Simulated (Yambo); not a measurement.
# BaO2 in Yambo: convergence with bands in self energy

BaO2:

```
Ba O
1.0
    -1.90080    1.90080    3.38930
     1.90080   -1.90080    3.38930
     1.90080    1.90080   -3.38930
Ba O
1 2
Direct
  0.00000 0.00000 0.00000
  0.60930 0.60930 0.00000
  0.39070 0.39070 0.00000
```

- Program: Yambo 5.3.0
- Task: G0W0 quasiparticle levels
- Functional: PBE
- Potentials or basis: PseudoDojo 0.4.1 SR PBE standard
- Cutoff: 1143 eV
- Density cutoff: 4572 eV
- k mesh: 4 × 4 × 4
- Occupations: fixed
- Spin: no spin polarisation
- k mesh of the self-consistent run: 10 × 10 × 10
- Random integration of the Coulomb term: yes
- Direction of the field or of q to 0: x + y + z
- Broadening: 0.1 eV
- States corrected: Γ and the k points of the band edges
- Frequency dependence of W: plasmon pole
- Terminator of the band sum in the self-energy: none
- Quasiparticle equation: linearised (Newton)
- Imaginary frequency of the plasmon-pole fit: 27.2114 eV
- Bands in the response: 211
- Bands in the self-energy: 31
- Cutoff of the response matrix: 12 Ry
- Cutoff of exchange and Vxc: 84 Ry
- Bands corrected (first, last): [11, 12]

These are the settings of the first run; the series varies bands in self energy, with any setting tied to it.

| bands in self energy | quasiparticle gap at the points computed (eV) |
| --- | --- |
| 31 | 3.250 |
| 51 | 3.343 |
| 91 | 3.492 |
| 211 | 3.659 |

Not settled before the last step: the quasiparticle gap at the points computed (to 0.05 eV). The tightest run that finished is the yardstick and may itself not be fully converged.

Caveat, for the tightest run too: the k mesh is coarse (spacing up to 0.58 Å⁻¹), so the values aren't converged; this release of the barium file is off; this version prints the column dSc/dw multiplied by 27.2; spin-orbit coupling is left out, which moves the levels of the heavy elements.

Run times: 4 timed runs behind this (inputs of 3 atoms) needed 22 s to 12 min of wall time each, on one thread of Arm Neoverse V2. The hosts were shared with other jobs, which can slow a run. The ground-state runs before Yambo's aren't counted.
